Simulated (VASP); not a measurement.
CsI, 2 atoms in the cell. The structure is cubic, space group Fm-3m (No. 225). The conventional cell has a = 7.638 Å, b = 7.638 Å, c = 7.638 Å, α = 90.00°, β = 90.00°, γ = 90.00°. Cs (site symmetry m-3m) is surrounded by 6 I at 3.82 Å. Around I (site symmetry m-3m) lie 6 Cs at 3.82 Å. The cell comes from a database or a generator and needn't be the stable form of this composition. The cell isn't the ideal one: cell and atoms relaxed tightly for response.

```yaml
Program: VASP 6.6.1
Task: single point
Functional: PBEsol
Potentials_or_basis: VASP PAW PBE potentials, release 64 (Cs_sv, I)
Cutoff: 520 eV
k_mesh: 6 × 6 × 6
Occupations: gaussian, width 0.01 eV
Spin: no spin polarisation
Dipole_correction: no
Further_INCAR_settings: ALGO = Fast; EDIFF = 1e-06; NBANDS = 15
```

Potentials or basis: VASP PAW PBE potentials, release 64 (Cs_sv, I).

Run with:

```sh
$ cat potpaw_PBE.64/Cs_sv/POTCAR potpaw_PBE.64/I/POTCAR > POTCAR
$ mpirun -np 1 vasp_std > vasp.out
```

Hardware: 1 thread of Intel(R) Xeon(R) Platinum 8259CL CPU @ 2.50GHz (Skylake/Cascade Lake), on a shared host.

Estimate the wall time of this run.

Run time: 52 s on 1 thread of Intel(R) Xeon(R) Platinum 8259CL CPU @ 2.50GHz (Skylake/Cascade Lake) (shared host), peak memory 0.24 GiB. Counts: scf iterations 14, k points 16.
